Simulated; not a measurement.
**Zr: the effect of target pressure**

The system is Zr.

```xyz
2
Lattice="3.2320 0.0000 0.0000 -1.6160 2.7990 0.0000 0.0000 0.0000 5.1470" Properties=species:S:1:pos:R:3 pbc="T T T"
Zr    1.6160    0.9330    3.8603
Zr    0.0000    1.8660    1.2868
```

Alike in all runs:

```yaml
Program: an electronic-structure code
Task: relaxation of cell and atoms
Functional: r2SCAN
Potentials_or_basis: built-in PAW
Cutoff: "500 eV (not typed: the program's choice for these potentials)"
k_mesh: 9 × 9 × 5
Occupations: fermi-dirac, width 0.05 eV
Spin: no spin polarisation
```

Each run relaxes the cell or the atoms first.

| target pressure | relaxed volume (Å³/atom) |
| --- | --- |
| 0 GPa | 23.49 |
| 2 GPa | 23.02 |
| 5 GPa | 22.38 |
| 10 GPa | 21.46 |
| 20 GPa | ? |
| 30 GPa | 18.72 |

Problem. What does the run with target pressure 20 GPa give?

Solution. Relaxed volume 19.94 Å³/atom.

Worked out: In Murnaghan's law V^(-B') rises as a straight line in P. The other rows fit best with B' = 2.5, V0 = 23.49 Å³/atom and B0 = 98 GPa, which gives 19.92 Å³/atom at 20 GPa, against the run's 19.94.

Caveats: the plane-wave basis is chosen anew once the cell has moved, so the energies of steps on either side of that aren't comparable; the PAW data sets come from PBE, with cores solved anew for the run's functional, which leaves a small shift of forces and pressure; the volume moved by over 15 % (some runs).

Runs at the PBE level aren't shown here.

Timing: 6 timed runs behind this (r2SCAN cell relaxation; inputs of 2 atoms) took 8.3 to 16 s of wall time each (median 11 s), on 2 threads of Arm Neoverse V2. Launch command: `dft run input.yaml --threads 2 --pin off --max-ram 5632MiB --backend cpu --events-out ev --progress --plain --runs-dir out`. The hosts were shared with other jobs. The program was a development build.
